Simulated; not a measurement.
**What DFT gives for CuHgSBr**

```yaml
crystal:
  lattice:
    - [10.12623, 0.00000, 0.00000]
    - [0.00000, 9.29138, 0.00000]
    - [0.00000, 0.00000, 4.18648]
  atoms:
    - { symbol: Hg, position: [0.25000, 0.22347, 0.50000] }
    - { symbol: Hg, position: [0.75000, 0.77653, 0.50000] }
    - { symbol: Br, position: [0.25000, 0.97790, 0.00000] }
    - { symbol: Br, position: [0.75000, 0.02210, 0.00000] }
    - { symbol: Hg, position: [0.50000, 0.50000, 0.50000] }
    - { symbol: Hg, position: [0.00000, 0.50000, 0.50000] }
    - { symbol: S, position: [0.48520, 0.24280, 0.50000] }
    - { symbol: S, position: [0.51480, 0.75720, 0.50000] }
    - { symbol: S, position: [0.98520, 0.75720, 0.50000] }
    - { symbol: S, position: [0.01480, 0.24280, 0.50000] }
    - { symbol: Br, position: [0.25000, 0.53710, 0.00000] }
    - { symbol: Br, position: [0.75000, 0.46290, 0.00000] }
    - { symbol: Cu, position: [0.57580, 0.20640, 0.00000] }
    - { symbol: Cu, position: [0.42420, 0.79360, 0.00000] }
    - { symbol: Cu, position: [0.07580, 0.79360, 0.00000] }
    - { symbol: Cu, position: [0.92420, 0.20640, 0.00000] }
```

The numbers come from plane-wave PAW DFT: r2SCAN, with U_eff = 1.32 eV on Cu d (all-electron-ortho-atomic projectors), no spin polarisation, 500 eV, 3×3×6 Γ-centred k points, gaussian occupations (width 0.0343 eV). Nothing was relaxed.

Q: What does the stress say?

A: The pressure is -1.1 GPa (compression positive), so with the atoms held at these fractions the cell would first shrink. The principal stresses -2.1, -0.6, -0.5 GPa differ, so its shape would change too.

Q: What do density and ELF say about some of the short contacts?

A: S–Cu at 2.31 Å: least valence density 0.48 e/Å³ and ELF 0.22 there. Hg–S at 2.39 Å: least valence density 0.65 e/Å³ and ELF 0.41 there. Br–Cu at 2.46 Å: least valence density 0.39 e/Å³ and ELF 0.20 there. Both are smooth PAW fields, read partly inside the augmentation spheres.

Q: Which atom feels the largest force, and which way?

A: The largest is on S7 (and as large on other atoms): 0.43 eV/Å, components (0.42, -0.04, 0.00). It makes 66° with the line to a nearest neighbour, Cu13 at 2.31 Å.

Q: Which orbitals make up the band edges?

A: Within 0.7 eV of the edges, the states project mainly on Cu d (60 %), S p (18 %) and Br p (17 %) below the gap and on Hg s (31 %) and S p (27 %) above it.

Q: Metal or insulator? Give the gap.

A: The gap on the k mesh is 1.19 eV; the mesh may miss the band edges, so the true gap of this level can be smaller.

Q: Which element gives electrons and which takes them?

A: Bader charges in e: Cu +0.54, Hg +0.61, S -0.56, Br -0.63 to -0.55. In the mean Hg gives up most and Br takes most.

Origin: a database entry at a rescaled volume. Caveats: an odd or shifted mesh can miss the band edges, so this level's true gap may be smaller; no spin-orbit coupling, which can shift this gap by tenths of an eV; a Hubbard term without moments, so a magnetic state may lie lower.

Timing: the run behind this (16 atoms in its input) took 4.4 min of wall time on one thread (processor not recorded). The program was a development build.
